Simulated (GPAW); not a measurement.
TePtSe and the effect of the functional

```cif
data_structure
_symmetry_space_group_name_H-M 'P3m1'
_symmetry_Int_Tables_number 156
_cell_length_a 3.9077
_cell_length_b 3.9077
_cell_length_c 5.3424
_cell_angle_alpha 90.000
_cell_angle_beta 90.000
_cell_angle_gamma 120.000
_cell_volume 70.65
loop_
_atom_site_label
_atom_site_type_symbol
_atom_site_symmetry_multiplicity
_atom_site_Wyckoff_symbol
_atom_site_fract_x
_atom_site_fract_y
_atom_site_fract_z
_atom_site_occupancy
Pt1 Pt 1 b 0.33333 0.66667 0.99249 1
Te1 Te 1 a 0.00000 0.00000 0.25261 1
Se1 Se 1 c 0.66667 0.33333 0.75490 1
```

The cell comes from a database or a generator and needn't be the stable form of this composition.

Kept alike: task band structure; k mesh 6 × 6 × 4; occupations fermi-dirac, width 0.05 eV; no spin polarisation. Program: GPAW, potentials by row: the program's PAW data sets (release 1.2.1) made for this functional (LDA); PAW data sets generated for this functional (PBEsol); GPAW PAW data sets (gpaw-data 1.2.1) (r2SCAN), cutoff 600 eV. The mesh is that of the run's cell of 3 atoms. No spin-orbit coupling.

| functional | pressure (GPa) |
| --- | --- |
| LDA | -5.13 |
| PBEsol | -2.80 |
| r2SCAN | -0.27 |

Pressure is positive in compression; the values hold the error of the finite cutoff, so their zero can differ a little from the energy's minimum. For a metal such a mesh leaves the last digits unconverged.

Question: What does the functional change here?

Answer: The pressure runs from -5.13 (LDA) to -0.27 GPa (r2SCAN).

Wall times with 3 atoms in the input: LDA band structure, 86 s; PBEsol band structure, 92 s; r2SCAN band structure, 4.1 min. They ran on one thread of Arm Neoverse V2. Each time covers all that its run computed. The hosts were shared, so the times are rough.
